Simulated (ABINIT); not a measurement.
# B2Ru (Pmmn) in ABINIT: equation of state

Aim: energy against volume of B2Ru in PBEsol, for its equilibrium volume and stiffness.

All numbers are computed with ABINIT 10.8.3 (patched build); they aren't measurements. Logs are shortened: lines on timing, memory, paths and dates and some standing lists are left out, and cuts for length are marked. The log counts tension as positive stress, the text compression.

### Step 1. The crystal as given

The structure is orthorhombic, space group Pmmn (No. 59). Conventional cell: a = 2.865 Å, b = 4.645 Å, c = 4.045 Å, α = 90.00°, β = 90.00°, γ = 90.00°. Ru (site symmetry mm2) is surrounded by 8 B at 2.16 to 2.25 Å. B (site symmetry m) is surrounded by 3 B at 1.77 to 1.90 Å.

### Step 2. Equation of state, PBEsol

File run.abi:

```
ndtset 7
getwfk -1
scalecart1 3*0.9795861087
scalecart2 3*0.9864848297
scalecart3 3*0.9932883884
scalecart4 3*1.0000000000
scalecart5 3*1.0066227096
scalecart6 3*1.0131594038
scalecart7 3*1.0196128224

pp_dirpath "./"
pseudos "Ru.GGA_PBE-JTH.xml, B.GGA_PBE-JTH.xml"

acell 3*1.0 Angstrom
rprim
     2.8650000000     0.0000000000     0.0000000000
     0.0000000000     4.6450000000     0.0000000000
     0.0000000000     0.0000000000     4.0450000000
ntypat 2
znucl 44 5
natom 6
typat 1 1 2 2 2 2
xred
     0.5000000000     0.5000000000     0.1508000000
     0.0000000000     0.0000000000     0.8492000000
     0.5000000000     0.6910000000     0.6390000000
     0.5000000000     0.3090000000     0.6390000000
     0.0000000000     0.1910000000     0.3610000000
     0.0000000000     0.8090000000     0.3610000000
chkprim 0
chksymtnons 0
tolsym 1.0e-6

ecut 15.0
pawecutdg 30.0
pawxcdev 0
pawovlp 30

kptopt 1
ngkpt 9 6 7
nshiftk 1
shiftk 0.0 0.0 0.0

ixc -116133

nband 27
occopt 3
tsmear 0.00183747

nstep 100
tolvrs 1.0e-9

iomode 3
prtwf 1
prtden 0
prteig 0
prtebands 0
```

Potentials or basis: JTH PAW PBE v2.0.

Command:

```console
abinit run.abi > log 2>&1
```

run.abo:

```text
.Version 10.8.3 of ABINIT
 DATASET    1 : space group Pm m n (# 59); Bravais oP (primitive ortho.)
================================================================================
 Values of the parameters that define the memory need for DATASET  1.
     intxc =       0    ionmov =       0      iscf =      17    lmnmax =      18
     lnmax =       6     mgfft =      30  mpssoang =       3    mqgrid =    3001
     natom =       6  nloc_mem =       2    nspden =       1   nspinor =       1
    nsppol =       1      nsym =       8    n1xccc =       1    ntypat =       2
    occopt =       3   xclevel =       2
       mpw =         966          nfft =       18000          nkpt =          80
 PAW method is used; the additional fine FFT grid is defined by:
   mgfftf=        45    nfftf =     54000
================================================================================
================================================================================
[... 71 lines left out ...]
 DATASET    7 : space group Pm m n (# 59); Bravais oP (primitive ortho.)
================================================================================
 Values of the parameters that define the memory need for DATASET  7.
     intxc =       0    ionmov =       0      iscf =      17    lmnmax =      18
     lnmax =       6     mgfft =      32  mpssoang =       3    mqgrid =    3001
     natom =       6  nloc_mem =       2    nspden =       1   nspinor =       1
    nsppol =       1      nsym =       8    n1xccc =       1    ntypat =       2
    occopt =       3   xclevel =       2
       mpw =        1080          nfft =       19200          nkpt =          80
 PAW method is used; the additional fine FFT grid is defined by:
   mgfftf=        48    nfftf =     57600
================================================================================
================================================================================

--------------------------------------------------------------------------------
------------- Echo of variables that govern the present computation ------------
--------------------------------------------------------------------------------
 -outvars: echo values of preprocessed input variables --------
            acell      1.8897261259E+00  1.8897261259E+00  1.8897261259E+00 Bohr
              amu      1.01070000E+02  1.08110000E+01
          chkprim           0
      chksymtnons           0
             ecut      1.50000000E+01 Hartree
           getwfk          -1
                       outvar_i_n : Printing only first  50 k-points.
              ixc     -116133
           jdtset        1    2    3    4    5    6    7
                       outvar_i_n : Printing only first  50 k-points.
         kptrlatt        9    0    0      0    6    0      0    0    7
          kptrlen1     4.77318889E+01
          kptrlen2     4.80680400E+01
          kptrlen3     4.83995542E+01
          kptrlen4     4.87265882E+01
          kptrlen5     4.90492902E+01
          kptrlen6     4.93678010E+01
          kptrlen7     4.96822541E+01
            natom           6
            nband          27
           ndtset           7
            ngfft1         20      30      30
            ngfft2         20      32      30
            ngfft3         20      32      30
            ngfft4         20      32      30
            ngfft5         20      32      30
            ngfft6         20      32      30
            ngfft7         20      32      30
          ngfftdg1         30      45      40
          ngfftdg2         30      45      40
          ngfftdg3         30      45      40
          ngfftdg4         30      45      40
          ngfftdg5         30      45      40
          ngfftdg6         30      45      40
          ngfftdg7         30      48      40
             nkpt          80
            nstep         100
             nsym           8
           ntypat           2
                       prtocc : prtvol=0, do not print more k-points.
           occopt           3
        pawecutdg      3.00000000E+01 Hartree
          pawovlp      3.0000000000E+01
         pawxcdev           0
           prtden           0
        prtebands           0
           prteig           0
            rprim1     2.8065142014E+00  0.0000000000E+00  0.0000000000E+00
                       0.0000000000E+00  4.5501774749E+00  0.0000000000E+00
                       0.0000000000E+00  0.0000000000E+00  3.9624258097E+00
            rprim2     2.8262790371E+00  0.0000000000E+00  0.0000000000E+00
                       0.0000000000E+00  4.5822220340E+00  0.0000000000E+00
                       0.0000000000E+00  0.0000000000E+00  3.9903311361E+00
            rprim3     2.8457712328E+00  0.0000000000E+00  0.0000000000E+00
                       0.0000000000E+00  4.6138245641E+00  0.0000000000E+00
                       0.0000000000E+00  0.0000000000E+00  4.0178515311E+00
            rprim4     2.8650000000E+00  0.0000000000E+00  0.0000000000E+00
                       0.0000000000E+00  4.6450000000E+00  0.0000000000E+00
                       0.0000000000E+00  0.0000000000E+00  4.0450000000E+00
            rprim5     2.8839740630E+00  0.0000000000E+00  0.0000000000E+00
                       0.0000000000E+00  4.6757624861E+00  0.0000000000E+00
                       0.0000000000E+00  0.0000000000E+00  4.0717888603E+00
            rprim6     2.9027016919E+00  0.0000000000E+00  0.0000000000E+00
                       0.0000000000E+00  4.7061254307E+00  0.0000000000E+00
                       0.0000000000E+00  0.0000000000E+00  4.0982297884E+00
            rprim7     2.9211907362E+00  0.0000000000E+00  0.0000000000E+00
                       0.0000000000E+00  4.7361015600E+00  0.0000000000E+00
                       0.0000000000E+00  0.0000000000E+00  4.1243338666E+00
          spgroup          59
           tolsym      1.00000000E-06
           tolvrs      1.00000000E-09
           tsmear      1.83747000E-03 Hartree
            typat      1  1  2  2  2  2
           useylm           1
                       outvars : Printing only first  50 k-points.
           xangst1     1.4032571007E+00  2.2750887375E+00  5.9753381210E-01
                       0.0000000000E+00  0.0000000000E+00  3.3648919976E+00
                       1.4032571007E+00  3.1441726352E+00  2.5319900924E+00
                       1.4032571007E+00  1.4060048397E+00  2.5319900924E+00
                       0.0000000000E+00  8.6908389771E-01  1.4304357173E+00
                       0.0000000000E+00  3.6810935772E+00  1.4304357173E+00
           xangst2     1.4131395185E+00  2.2911110170E+00  6.0174193533E-01
                       0.0000000000E+00  0.0000000000E+00  3.3885892008E+00
                       1.4131395185E+00  3.1663154255E+00  2.5498215960E+00
                       1.4131395185E+00  1.4159066085E+00  2.5498215960E+00
                       0.0000000000E+00  8.7520440849E-01  1.4405095401E+00
                       0.0000000000E+00  3.7070176255E+00  1.4405095401E+00
           xangst3     1.4228856164E+00  2.3069122821E+00  6.0589201089E-01
                       0.0000000000E+00  0.0000000000E+00  3.4119595202E+00
                       1.4228856164E+00  3.1881527738E+00  2.5674071284E+00
                       1.4228856164E+00  1.4256717903E+00  2.5674071284E+00
                       0.0000000000E+00  8.8124049175E-01  1.4504444027E+00
[... 52 lines left out ...]
                       2.7249605666E+00  2.7302963533E+00  4.9168275389E+00
                       0.0000000000E+00  1.6876589109E+00  2.7777382497E+00
                       0.0000000000E+00  7.1482516176E+00  2.7777382497E+00
            xcart6     2.7426556114E+00  4.4466440891E+00  1.1678754107E+00
                       0.0000000000E+00  0.0000000000E+00  6.5766564904E+00
                       2.7426556114E+00  6.1452621311E+00  4.9487558848E+00
                       2.7426556114E+00  2.7480260470E+00  4.9487558848E+00
                       0.0000000000E+00  1.6986180420E+00  2.7957760163E+00
                       0.0000000000E+00  7.1946701361E+00  2.7957760163E+00
            xcart7     2.7601252265E+00  4.4749674265E+00  1.1753143081E+00
                       0.0000000000E+00  0.0000000000E+00  6.6185471516E+00
                       2.7601252265E+00  6.1844049834E+00  4.9802774727E+00
                       2.7601252265E+00  2.7655298696E+00  4.9802774727E+00
                       0.0000000000E+00  1.7094375569E+00  2.8135839870E+00
                       0.0000000000E+00  7.2404972961E+00  2.8135839870E+00
             xred      5.0000000000E-01  5.0000000000E-01  1.5080000000E-01
                       0.0000000000E+00  0.0000000000E+00  8.4920000000E-01
                       5.0000000000E-01  6.9100000000E-01  6.3900000000E-01
                       5.0000000000E-01  3.0900000000E-01  6.3900000000E-01
                       0.0000000000E+00  1.9100000000E-01  3.6100000000E-01
                       0.0000000000E+00  8.0900000000E-01  3.6100000000E-01
            znucl       44.00000    5.00000

================================================================================

 chkinp: Checking input parameters for consistency, jdtset=   1.

 chkinp: Checking input parameters for consistency, jdtset=   2.
[... 36 lines left out ...]
 getcut: wavevector=  0.0000  0.0000  0.0000  ngfft=  30  45  40
         ecut(hartree)=     30.000   => boxcut(ratio)=   2.07539

--- Pseudopotential description ------------------------------------------------
- pspini: atom type   1  psp file is ./Ru.GGA_PBE-JTH.xml
 Pseudopotential format is: paw10
 basis_size (lnmax)=  6 (lmn_size= 18), orbitals=   0   0   1   1   2   2
 Spheres core radius: rc_sph= 2.21046734
 Shapefunction is SIN type: shapef(r)=[sin(pi*r/rshp)/(pi*r/rshp)]**2
 Radius for shape functions =  2.00219127
 Compensation charge density is not taken into account in XC energy/potential

- pspini: atom type   2  psp file is ./B.GGA_PBE-JTH.xml
 Pseudopotential format is: paw10
 basis_size (lnmax)=  4 (lmn_size=  8), orbitals=   0   0   1   1
 Spheres core radius: rc_sph= 1.70616958
 Shapefunction is SIN type: shapef(r)=[sin(pi*r/rshp)/(pi*r/rshp)]**2
 Radius for shape functions =  1.40269776
 Compensation charge density is not taken into account in XC energy/potential

   3.56834487E+03                                ecore*ucvol(ha*bohr**3)
--------------------------------------------------------------------------------

================================================================================

--- !BeginCycle
iteration_state: {dtset: 1, }
solver: {iscf: 17, nstep: 100, nline: 4, wfoptalg: 10, }
tolerances: {tolvrs: 1.00E-09, }
...
[... 1475 lines left out ...]
-Cartesian components of stress tensor (GPa)         [Pressure= -1.9757E+01 GPa]
- sigma(1 1)=  1.89270059E+01  sigma(3 2)=  0.00000000E+00
- sigma(2 2)=  1.80941088E+01  sigma(3 1)=  0.00000000E+00
- sigma(3 3)=  2.22499993E+01  sigma(2 1)=  0.00000000E+00

== END DATASET(S) ==============================================================
================================================================================

 -outvars: echo values of variables after computation  --------
            acell      1.8897261259E+00  1.8897261259E+00  1.8897261259E+00 Bohr
           etotal1    -2.0284955732E+02
           etotal2    -2.0285285425E+02
           etotal3    -2.0285430616E+02
           etotal4    -2.0285409015E+02
           etotal5    -2.0285237562E+02
           etotal6    -2.0284931296E+02
           etotal7    -2.0284503485E+02
            fcart1    -1.5865839101E-30 -2.8912057933E-19 -4.4078416574E-03
                      -1.5865839101E-30 -2.8912057933E-19  4.4078416574E-03
                       7.9329195507E-30  1.0332332313E-02 -2.3259632917E-03
                      -1.5865839101E-30 -1.0332332313E-02 -2.3259632917E-03
                       3.1731678203E-30  1.0332332313E-02  2.3259632917E-03
                      -6.3463356405E-30 -1.0332332313E-02  2.3259632917E-03
            fcart2    -0.0000000000E+00 -2.8912057932E-19 -8.9226129921E-04
                      -0.0000000000E+00 -2.8912057934E-19  8.9226129921E-04
                      -9.4529313287E-30  9.9820523963E-03 -2.2992930195E-03
                      -0.0000000000E+00 -9.9820523963E-03 -2.2992930195E-03
[... 94 lines left out ...]
                       1.4419870315E+00  1.4448106082E+00  2.6018730818E+00
                       0.0000000000E+00  8.9307063484E-01  1.4699157786E+00
                       0.0000000000E+00  3.7826918512E+00  1.4699157786E+00
           xangst6     1.4513508459E+00  2.3530627153E+00  6.1801305209E-01
                       0.0000000000E+00  0.0000000000E+00  3.4802167363E+00
                       1.4513508459E+00  3.2519326726E+00  2.6187688348E+00
                       1.4513508459E+00  1.4541927581E+00  2.6187688348E+00
                       0.0000000000E+00  8.9886995725E-01  1.4794609536E+00
                       0.0000000000E+00  3.8072554734E+00  1.4794609536E+00
           xangst7     1.4605953681E+00  2.3680507800E+00  6.2194954708E-01
                       0.0000000000E+00  0.0000000000E+00  3.5023843195E+00
                       1.4605953681E+00  3.2726461780E+00  2.6354493408E+00
                       1.4605953681E+00  1.4634553821E+00  2.6354493408E+00
                       0.0000000000E+00  9.0459539797E-01  1.4888845258E+00
                       0.0000000000E+00  3.8315061621E+00  1.4888845258E+00
             xred      5.0000000000E-01  5.0000000000E-01  1.5080000000E-01
                       0.0000000000E+00  0.0000000000E+00  8.4920000000E-01
                       5.0000000000E-01  6.9100000000E-01  6.3900000000E-01
                       5.0000000000E-01  3.0900000000E-01  6.3900000000E-01
                       0.0000000000E+00  1.9100000000E-01  3.6100000000E-01
                       0.0000000000E+00  8.0900000000E-01  3.6100000000E-01
 Calculation completed.
```

Wall time 9.9 min (1 thread of Arm Neoverse V2, shared host); peak memory 0.2 GiB.

Results:

- Equilibrium volume: 8.86 Å³/atom
- Bulk modulus at fixed shape and positions: 320 GPa
- Pressure derivative of the bulk modulus: 4.2

Energy against volume, from the lowest point:
| volume (Å³/atom) | energy (meV/atom) |
| --- | --- |
| 8.433 | 21.54 |
| 8.613 | 6.58 |
| 8.792 | 0.00 |
| 8.972 | 0.98 |
| 9.151 | 8.76 |
| 9.331 | 22.65 |
| 9.510 | 42.05 |

Caveat: pressures at fixed basis lie under the slope of the energies; the cell was scaled at fixed shape and fractional positions, which overstates the stiffness of a crystal with free parameters, most of all of layers and chains; the PAW data sets were made with another functional, which shifts forces and pressure a little; the atomic spheres overlap.
